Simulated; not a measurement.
Theory: DFT PBE, scalar-relativistic, plane waves, PAW. Settings: cutoff 420 eV, Γ-centred meshes spaced at most about 0.3 Å⁻¹, and about 0.25 Å⁻¹ or finer for metals (2π included), Gaussian smearing. No spin polarisation.

These are static total energies at zero pressure.

**Question.** Which of these relaxed structures of Al2Cu is the lowest in energy?
A.

```xyz
6
Lattice="2.7871 0.0000 0.0000 -1.3935 2.4137 0.0000 0.0000 0.0000 13.2398" Properties=species:S:1:pos:R:3 pbc="T T T"
Al    0.0000    1.6091    3.0195
Al    0.0000    1.6091    7.8393
Al    1.3935    0.8046    5.4005
Al    1.3935    0.8046   10.2203
Cu    0.0000    1.6091   12.2335
Cu    1.3935    0.8046    1.0062
```

B.

```xyz
6
Lattice="2.7952 0.0000 0.0000 -1.3976 2.4207 0.0000 0.0000 0.0000 13.0496" Properties=species:S:1:pos:R:3 pbc="T T T"
Al    0.0000    0.0000    6.5248
Al    0.0000    1.6138    0.0000
Al    0.0000    1.6138    4.1076
Al    0.0000    1.6138    8.9421
Cu    0.0000    0.0000   11.0210
Cu    0.0000    0.0000    2.0286
```

C.

```xyz
6
Lattice="4.8295 0.0000 0.0000 -2.4148 4.1825 0.0000 0.0000 0.0000 4.3881" Properties=species:S:1:pos:R:3 pbc="T T T"
Al    0.0000    0.0000    0.0000
Al   -0.8363    1.4486    2.1940
Al    1.5784    2.7339    2.1940
Al    1.6727    0.0000    2.1940
Cu    2.4148    1.3942    0.0000
Cu    0.0000    2.7883    0.0000
```

D.

```xyz
3
Lattice="2.8665 0.0000 0.0000 -1.4332 2.4825 0.0000 0.0000 0.0000 6.2270" Properties=species:S:1:pos:R:3 pbc="T T T"
Al    0.0000    1.6550    1.1459
Al    1.4332    0.8275    5.0812
Cu    0.0000    0.0000    3.1135
```

**Answer.** D. The next of these, B, lies 45 meV/atom higher. Forms: D P-3m1; B P-6m2; C P-62m; A P-3m1. Counting all near atoms (those within 1.25 times the shortest distance at each site; a plus sign parts nearer from farther groups): D has Al 12, Cu 6+6; B has Al 12, Cu 12; C has Al 12, Cu 12; A has Al 12, Cu 12. All come from invented guesses. The lowest form computed isn't among them: it has the fluorite type, space group Fm-3m (No. 225), 16.1 Å³/atom, is reached from a Materials Project cell (its symmetry changed) and lies 85 meV/atom below the best shown.

For metals, differences of a few meV/atom aren't resolved. Cells relaxed within their symmetry can be saddle points. Some candidate types were left out of the draw beforehand, so a known form may be missing.
